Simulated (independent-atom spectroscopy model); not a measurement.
## CaCuSb: microprobe k-ratios

Material: CaCuSb, density 5.356 g/cm³ (from a cell in the Crystallography Open Database). k-ratios are calculated against notional pure-element standards by Monte Carlo with 8000 tracks; absorption is included, secondary fluorescence is not, and H to Be give no line.

Beam 20 keV at normal incidence, take-off angle 40°.

```
 line  mass share (%)  k-ratio  k / mass fraction  escaping fraction  mean depth (nm)
Ca Kα            17.8    0.189               1.06               0.87              480
Cu Kα            28.2    0.281               1.00               0.94              390
Sb Lα            54.0    0.505               0.93               0.86              480
```

Run: 0.66 s of CPU time on 1 thread of Intel(R) Xeon(R) Processor @ 2.60GHz (shared host), peak memory 0.87 GiB. The time includes the standards where they had not yet been cached.
